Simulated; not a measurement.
**ZrS: LAPW beside PAW**

Aim: solve ZrS at one geometry with all-electron LAPW, PAW with frozen cores and all-electron PAW on datasets made for the crystal, and see where they agree.

Method: DFT PBE, scalar-relativistic.

**1. The starting structure**

The structure is tetragonal, space group P4/nmm (No. 129). Conventional cell: a = 3.550 Å, b = 3.550 Å, c = 6.310 Å, α = 90.00°, β = 90.00°, γ = 90.00°. Zr (site symmetry 4mm) is surrounded by 4 S at 2.62 Å. Around S (site symmetry 4mm) lie 4 Zr at 2.62 Å.

Structure file:

```xyz
4
Lattice="3.5500 0.0000 0.0000 0.0000 3.5500 0.0000 0.0000 0.0000 6.3100" Properties=species:S:1:pos:R:3 pbc="T T T"
Zr    0.0000    1.7750    1.1989
Zr    1.7750    0.0000    5.1111
S     0.0000    1.7750    4.3539
S     1.7750    0.0000    1.9561
```

The cell comes from a crystallographic database entry that wasn't checked; take it as a given geometry, which may be far from equilibrium.

Atoms are numbered in the order of the input: Zr1, Zr2, S3, S4.

**2. All-electron LAPW**

input.yaml

```yaml
crystal:
  lattice:
    - [3.55, 0.0, 0.0]
    - [0.0, 3.55, 0.0]
    - [0.0, 0.0, 6.31]
  atoms:
    - { symbol: Zr, position: [0.0, 0.5, 0.19] }
    - { symbol: Zr, position: [0.5, 0.0, 0.81] }
    - { symbol: S, position: [0.0, 0.5, 0.69] }
    - { symbol: S, position: [0.5, 0.0, 0.31] }
kpoints:
  mp_grid: { grid: [7, 7, 4] }
  band_path:
    path:
      - [0.0, 0.0, 0.0]
      - [0.0, 0.5, 0.0]
      - [0.5, 0.5, 0.0]
      - [0.0, 0.0, 0.0]
      - [0.0, 0.0, 0.5]
      - [0.0, 0.5, 0.5]
      - [0.5, 0.5, 0.5]
      - [0.0, 0.0, 0.5]
      - [0.0, 0.5, 0.0]
    npoints: 8
scf:
  occupations: { method: fermi_dirac, width: 0.01 }
hamiltonian:
  xc: pbe
  pseudopotentials: { kind: all_electron, lapw: { basis_error: 0.0005 } }
output:
  forces: true
  stress: true
  eigenvalues: true
  populations: true
  dos: { projected: true, de: 0.2, e_range: [-14, 8] }
```

**3. PAW with frozen cores**

input.yaml: that of step 2 with these lines changed.

```diff
@@ -28,3 +28,3 @@
   xc: pbe
-  pseudopotentials: { kind: all_electron, lapw: { basis_error: 0.0005 } }
+  pseudopotentials: { kind: paw }
 output:
@@ -33,3 +33,5 @@
   eigenvalues: true
+  efg: { contact_densities: true }
   populations: true
+  bader: true
   dos: { projected: true, de: 0.2, e_range: [-14, 8] }
```

**4. All-electron PAW on datasets made for the crystal**

input.yaml: that of step 3 with these lines changed.

```diff
@@ -28,3 +28,3 @@
   xc: pbe
-  pseudopotentials: { kind: paw }
+  pseudopotentials: { kind: all_electron, datasets: crystal }
 output:
@@ -34,4 +34 @@
   efg: { contact_densities: true }
-  populations: true
-  bader: true
-  dos: { projected: true, de: 0.2, e_range: [-14, 8] }
```

(Steps that only read results are left out.)

**Question.** What will these runs give? Wanted: pressure; gap; largest force; Bader charges.

**Answer**, as computed:

| quantity | value |
| --- | --- |
| pressure | LAPW -6.34, PAW -6.37, crystal datasets -6.34 GPa |
| gap (LAPW) | none |
| largest force | LAPW 0.469, PAW 0.468, crystal datasets 0.470 eV/Å |
| Bader charges (PAW) | Zr1 +1.32, S3 -1.32 e |

**Reading.** At this geometry the cell is under tension of 6.3 GPa, so it would shrink if let go. There is no gap at this level; the crystal is a metal here. Zr 4d carries the largest share, 82 %, of the projected states within 0.3 eV of the Fermi level. The projection holds only the free atom's occupied shells (Zr 5s, Zr 4d, S 3s, S 3p in this range). The field gradient at Zr1, the largest by crystal datasets, is 9.05 by PAW and 9.03 by crystal datasets (10²¹ V/m²), within 5 %. No spin–orbit coupling: at heavy atoms the gradients can be off by tens of per cent for that reason. In pressure, PAW differs from LAPW by -0.03 GPa. The forces differ by at most 2 meV/Å in a component, on a largest force of 0.469 eV/Å. The price, with the outputs that each input asks for: 59 s for LAPW against 33 s for PAW, about 1.8 to one.

Run times: 3 timed runs behind this (inputs of 4 atoms) took 33 to 59 s of wall time each, on one thread (processor not recorded). The program was a development build.
